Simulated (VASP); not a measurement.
Write the native input for VASP 6.6.1 that does the following.

- Task: relaxation of cell and atoms
- Functional: PBE
- Potentials or basis: VASP PAW PBE potentials, release 64 (Au_sv_GW, In_d_GW)
- Cutoff: 680 eV
- k mesh: 7 × 7 × 7
- Occupations: fermi-dirac, width 0.05 eV
- Spin: no spin polarisation
- Further INCAR settings: ALGO = Normal; EDIFF = 1e-06; IBRION = 2; EDIFFG = -0.005; NSW = 40; ISIF = 3

The structure of In2Au lies in POSCAR:

```
In2Au
1.0
    0.0000000000      3.2510000000      3.2510000000
    3.2510000000      0.0000000000      3.2510000000
    3.2510000000      3.2510000000      0.0000000000
Au In
1 2
Direct
    0.0000000000      0.0000000000      0.0000000000
    0.7500000000      0.7500000000      0.7500000000
    0.2500000000      0.2500000000      0.2500000000
```

These files were run (other wordings do the same):

INCAR

```
SYSTEM = In2Au
  PREC = Accurate
  ENCUT = 680
  EDIFF = 1E-6
  ISMEAR = -1
  SIGMA = 0.05
  LREAL = .FALSE.
  LASPH = .TRUE.
  NELM = 60
  ALGO = Normal
  ISIF = 3
  LWAVE = .FALSE.
  LCHARG = .FALSE.
  GGA = PE
  IBRION = 2
  NSW = 40
  EDIFFG = -0.005
```

KPOINTS

```
regular mesh
0
G
  7 7 7
  0 0 0
```

Potentials or basis: VASP PAW PBE potentials, release 64 (Au_sv_GW, In_d_GW).

The run is started by

```sh
$ cat potpaw_PBE.64/Au_sv_GW/POTCAR potpaw_PBE.64/In_d_GW/POTCAR > POTCAR
$ mpirun -np 1 vasp_std > vasp.out
```

Results of the run:

- Relaxed volume: 25.09 Å³/atom
- Relaxed cell: a = 4.739 Å, b = 4.739 Å, c = 4.739 Å, α = 60.00°, β = 60.00°, γ = 60.00°
- Space group after relaxing (to 0.05 Å): Fm-3m (No. 225)
- Energy gained by relaxing: 37.0 meV/atom
- Ionic steps: 18
- Pressure after relaxing: 0.0 GPa
- Band gap on the k mesh: none (metal or under the smearing width)

Run time: 10 min on 1 thread of Intel(R) Xeon(R) Platinum 8259CL CPU @ 2.50GHz (Skylake/Cascade Lake), on a shared host, peak memory 0.29 GiB.
